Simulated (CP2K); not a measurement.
A run of CP2K 2026.2:

File w2c_charges.inp:

```
&GLOBAL
  PROJECT w2c_charges
  RUN_TYPE ENERGY_FORCE
  PRINT_LEVEL LOW
&END GLOBAL
&FORCE_EVAL
  METHOD QS
  STRESS_TENSOR ANALYTICAL
  &DFT
    BASIS_SET_FILE_NAME BASIS_MOLOPT_UZH
    POTENTIAL_FILE_NAME POTENTIAL_UZH
    &MGRID
      CUTOFF 675
      REL_CUTOFF 60
      NGRIDS 4
    &END MGRID
    &QS
      METHOD GPW
      EPS_DEFAULT 1.0E-10
    &END QS
    &KPOINTS
      SCHEME MONKHORST-PACK 10 10 6
      GAMMA_CENTERED T
      SYMMETRY T
      SYMMETRY_BACKEND SPGLIB
    &END KPOINTS
    &SCF
      SCF_GUESS ATOMIC
      EPS_SCF 1.0E-6
      MAX_SCF 100
      ADDED_MOS 18
      CHOLESKY OFF
      EPS_EIGVAL 1.0E-7
      &DIAGONALIZATION ON
        ALGORITHM STANDARD
      &END DIAGONALIZATION
      &MIXING ON
        METHOD BROYDEN_MIXING
        ALPHA 0.4
        BETA 1.5
        NBUFFER 8
      &END MIXING
      &SMEAR ON
        METHOD FERMI_DIRAC
        ELECTRONIC_TEMPERATURE [K] 580.226
      &END SMEAR
    &END SCF
    &XC
      &XC_FUNCTIONAL
        &GGA_X_RPW86
        &END GGA_X_RPW86
        &LDA_C_PW
        &END LDA_C_PW
      &END XC_FUNCTIONAL
      &VDW_POTENTIAL
        POTENTIAL_TYPE NON_LOCAL
        &NON_LOCAL
          TYPE LMKLL
          KERNEL_FILE_NAME vdW_kernel_table.dat
          CUTOFF 300
        &END NON_LOCAL
      &END VDW_POTENTIAL
    &END XC
    &PRINT
      &KPOINTS ON
      &END KPOINTS
      &MULLIKEN ON
      &END MULLIKEN
      &MO ON
        ENERGIES T
        OCCUPATION_NUMBERS T
        &EACH
          QS_SCF 0
        &END EACH
        ADD_LAST NUMERIC
      &END MO
      &LOWDIN ON
      &END LOWDIN
      &HIRSHFELD ON
        SHAPE_FUNCTION GAUSSIAN
      &END HIRSHFELD
      &VORONOI ON
        VORONOI_RADII VDW
      &END VORONOI
      &E_DENSITY_CUBE ON
        STRIDE 1
      &END E_DENSITY_CUBE
      &V_HARTREE_CUBE ON
        STRIDE 1
      &END V_HARTREE_CUBE
      &ELF_CUBE ON
        STRIDE 1
      &END ELF_CUBE
    &END PRINT
  &END DFT
  &SUBSYS
    &CELL
      A 3.0700456420 0.0000000000 0.0000000000
      B -1.5350228210 2.6587375167 0.0000000000
      C 0.0000000000 0.0000000000 4.6784280000
      PERIODIC XYZ
    &END CELL
    &COORD
      SCALED
      W   0.6666666667 0.3333333333 0.2536690000
      W   0.3333333333 0.6666666667 0.7463310000
      C   0.0000000000 0.0000000000 0.0000000000
    &END COORD
    &KIND W
      BASIS_SET TZVP-MOLOPT-PBE-GTH-q14
      POTENTIAL GTH-PBE-q14
    &END KIND
    &KIND C
      BASIS_SET TZVP-MOLOPT-PBE-GTH-q4
      POTENTIAL GTH-PBE-q4
    &END KIND
    &PRINT
      &ATOMIC_COORDINATES ON
      &END ATOMIC_COORDINATES
      &CELL ON
      &END CELL
    &END PRINT
  &END SUBSYS
  &PRINT
    &FORCES ON
    &END FORCES
    &STRESS_TENSOR ON
    &END STRESS_TENSOR
  &END PRINT
&END FORCE_EVAL
```

Potentials or basis: POTENTIAL_UZH W GTH-PBE-q14, C GTH-PBE-q4; TZVP-MOLOPT-PBE-GTH basis.

The run is started by

```console
$ OMP_NUM_THREADS=1 cp2k.psmp -i w2c_charges.inp -o w2c_charges.out
```

Hardware: 1 thread of Arm Neoverse V2 (shared host).

**Question.** Estimate the wall time of this run.

**Answer.** Wall time 5.2 min on 1 thread of Arm Neoverse V2, on a shared host, peak memory 0.52 GiB. Counts: scf iterations 39, k points 72, basis 87, bands 34, force evaluations 1.
